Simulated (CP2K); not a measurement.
Cu3N:

```
Cu N
1.0
     3.80700    0.00000    0.00000
     0.00000    3.80700    0.00000
     0.00000    0.00000    3.80700
Cu N
3 1
Cartesian
  0.0000 0.0000 1.9035
  0.0000 1.9035 0.0000
  1.9035 0.0000 0.0000
  0.0000 0.0000 0.0000
```

Base run:

| Quantity | Value |
| --- | --- |
| Program | CP2K 2026.2 |
| Functional | PBEsol |
| Potentials or basis | POTENTIAL_UZH Cu GTH-PBE-q11, N GTH-PBE-q5; TZVP-MOLOPT-PBE-GTH basis |
| Density cutoff | 6123 eV |
| k mesh | 7 × 7 × 7 |
| Occupations | fermi-dirac, width 0.05 eV |
| Spin | no spin polarisation |

Its results: pressure -2.0 GPa.

The run is repeated on the same cell with these changes: functional from PBEsol to PBE; occupations from fermi-dirac, width 0.05 eV to fermi-dirac, width 0.01 eV. What comes out?

Pressure 3.6 GPa.

Caveats: the basis of atomic orbitals isn't converged, which shifts pressures, moduli and gaps; the potentials were made for another functional, which shifts forces and pressure (some runs).

Wall time of the runs with 4 atoms in the input: PBEsol band structure, 66 s; PBE band structure, 66 s. They ran on 3 MPI ranks of Arm Neoverse V1. Launch command: `OMP_NUM_THREADS=1 mpirun -n 3 cp2k.psmp -i cu3n_bands.inp -o cu3n_bands.out`. Each time covers all that its run computed. The hosts were shared with other jobs.
